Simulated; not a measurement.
YbGe2Ru2: single point with PBEsol

The system is YbGe2Ru2.

```
CELL_PARAMETERS angstrom
-2.10150 2.10150 4.88150
2.10150 -2.10150 4.88150
2.10150 2.10150 -4.88150
ATOMIC_POSITIONS crystal
Yb 0.00000 0.00000 0.00000
Ru 0.25000 0.75000 0.50000
Ru 0.75000 0.25000 0.50000
Ge 0.62500 0.62500 0.00000
Ge 0.37500 0.37500 0.00000
```

| Property | Result |
| --- | --- |
| Program | unnamed code |
| Task | single point |
| Functional | PBEsol |
| Potentials or basis | built-in PAW |
| Cutoff | 420 eV (not typed: the program's choice for these potentials) |
| k mesh | 9 × 9 × 9 |
| Occupations | fermi-dirac, width 0.05 eV |
| Spin | no spin polarisation |

```
Pressure               : -0.4 GPa
Largest force          : 0.801 eV/Å
Band gap on the k mesh : none (metal or under the smearing width)
```

Forces on the atoms (eV/Å):
```
Yb   0.000  0.000  0.000
Ru   0.000  0.000  0.000
Ru   0.000  0.000  0.000
Ge   0.000  0.000  0.801
Ge   0.000  0.000 -0.801
```

Stress tensor (GPa, compression positive):
```
-1.76  0.00  0.00
 0.00 -1.76  0.00
 0.00  0.00  2.38
```

Levels at points of the mesh, in eV from the Fermi level:
```csv
k point,band 40,band 41,band 42,band 43,band 44,band 45
"(0.00, 0.00, 0.00)",-0.04,0.04,0.04,0.14,0.76,1.40
```

Run time: 34 s on 2 threads of Arm Neoverse N1, with other jobs on the host, peak memory 0.58 GiB.

Caveat: the cell's inner coordinates are idealised or old, which leaves forces on the atoms; without U or exact exchange the f levels are misplaced, which can close gaps and shift moments and volumes; the PAW data sets come from PBE, with cores solved anew for the run's functional, which leaves a small shift of forces and pressure. Spin polarisation is off, so any magnetic state and its effect on volume and gap are missing.
